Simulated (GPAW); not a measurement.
Crystal: Ru.

```
Ru
1.0
     2.70580    0.00000    0.00000
    -1.35290    2.34329    0.00000
     0.00000    0.00000    4.28190
Ru
2
Direct
  0.66667 0.33333 0.75000
  0.33333 0.66667 0.25000
```

* Program: GPAW 26.7.0
* Task: relaxation of cell and atoms
* Functional: PBEsol
* Dispersion: D3(BJ)+ATM
* Potentials or basis: PAW data sets generated in the run's folder for this functional
* Cutoff: 600 eV
* Basis: pw
* k mesh: 8 × 8 × 5
* Occupations: fermi-dirac, width 0.05 eV
* Spin: no spin polarisation

At the start: pressure -12.8 GPa; volume 13.57 Å³/atom.

Task: Where does the relaxation end?

Result: Over 4 steps the energy falls by 20.4 meV/atom and the volume is 13.06 Å³/atom (-3.8 %); space group P6_3/mmc (No. 194, to 0.05 Å).

Step by step:
```csv
step,energy change (eV),largest force (eV/Å),pressure (GPa),volume (Å³)
1,0.0000,0.0000,-12.80,27.15
2,-0.0346,0.0000,-5.40,26.53
3,-0.0407,0.0000,0.31,26.10
4,-0.0407,0.0000,-0.01,26.12
```

Final structure:
```xyz
2
Lattice="2.6720 0.0000 0.0000 -1.3360 2.3140 0.0000 0.0000 0.0000 4.2244" Properties=species:S:1:pos:R:3 pbc="T T T"
Ru    1.3360    0.7713    3.1683
Ru    0.0000    1.5427    1.0561
```

Caveat: the real-space grid changes only in steps as the cell moves; pairwise dispersion overbinds metals, which lowers pressure and volume.

The GPAW run behind this (2 atoms in its input) took 65 s of wall time on one thread of Arm Neoverse V1. The host was shared, so the time is rough.
